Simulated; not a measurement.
# Two inputs for ScF3 with hydrogen replacing F

Cell: a cell of ScF3 (space group P6_3/mmc) built from a measured structure from the Crystallography Open Database (COD), with all atoms left at the host's positions.

```
Sc H F
1.0
     7.81630    0.00000    0.00000
    -3.90815    6.76911    0.00000
     0.00000    0.00000    8.02294
Sc H F
6 1 17
Cartesian
  3.9082 0.0000 0.0000
  1.9541 3.3846 4.0115
  -1.9541 3.3846 0.0000
  3.9082 0.0000 4.0115
  1.9541 3.3846 0.0000
  -1.9541 3.3846 4.0115
  1.9681 3.3764 2.0057
  -1.9400 3.3927 6.0172
  3.9081 0.0162 2.0057
  1.9400 3.3927 6.0172
  5.8482 3.3764 2.0057
  0.0000 6.7529 6.0172
  2.4967 1.4415 8.0133
  0.0000 2.8830 4.0018
  5.3196 1.4415 8.0133
  1.4114 5.3276 4.0018
  3.9082 3.8861 8.0133
  -1.4114 5.3276 4.0018
  3.9082 3.8861 4.0211
  1.4114 5.3276 0.0096
  5.3196 1.4415 4.0211
  0.0000 2.8830 0.0096
  2.4967 1.4415 4.0211
  -1.4114 5.3276 0.0096
```

Atoms are numbered from 1 in the order listed; like atoms form one site, named after its first atom.

Reference run. The numbers come from a DFT calculation (PBE, plane waves and PAW, scalar-relativistic, 420 eV cutoff, Γ-centred 3×3×3 k-points, Fermi–Dirac smearing 0.01 eV).

Q: The input is changed as follows: `kpoints.mp_grid.grid`: [3, 3, 3] → [2, 2, 2]. What happens to V_zz (10²¹ V/m²) and η?

A: 

```
site  atom  V_zz reference  η reference  V_zz changed  η changed
 Sc1     1            0.63         0.11          0.63       0.11
 Sc2     2           -0.97         0.95         -0.95       0.92
   H     7            0.87         0.01          0.88       0.01
  F8     8            5.89         0.04          5.87       0.04
  F9     9            5.93         0.04          5.91       0.04
 F10    10            6.01         0.04          5.94       0.04
 F13    13            5.37         0.05          5.36       0.06
 F14    14            5.37         0.05          5.36       0.06
 F15    15            5.52         0.13          5.51       0.13
 F18    18            5.52         0.13          5.51       0.13
```

The largest change of V_zz is on F10, from 6.01 to 5.94. In per cent, |V_zz| changes by -2 to 0 on Sc, 0 on H, -1 to 0 on F (all sites that start above 0.5). SCF iterations: 7 and 7. In the changed run the k-mesh is coarser than the standard one, yet the gradients stay close to the reference.

On the reference run: The defect repeats with the cell of 24 atoms, so it feels its images: sites between two images don't show the values beside a lone defect, and zeros or small values of η there can come from the images' arrangement. F and Sc carry a gradient in the pure host already, so the values there aren't the defect's effect alone. The neighbours have not yet relaxed around the defect (largest force 0.47 eV/Å), so a real crystal will differ.

Timing: of two timed runs behind this (inputs of 24 atoms), the shorter took 29 s of wall time and the longer 60 s, on one thread of Arm Neoverse V2. Launch command: `dft run input.yaml --threads 1 --pin off --max-ram 3072MiB --backend cpu --events-out ev --progress --plain --runs-dir out`. The machines were shared with other jobs. The program was a development build.
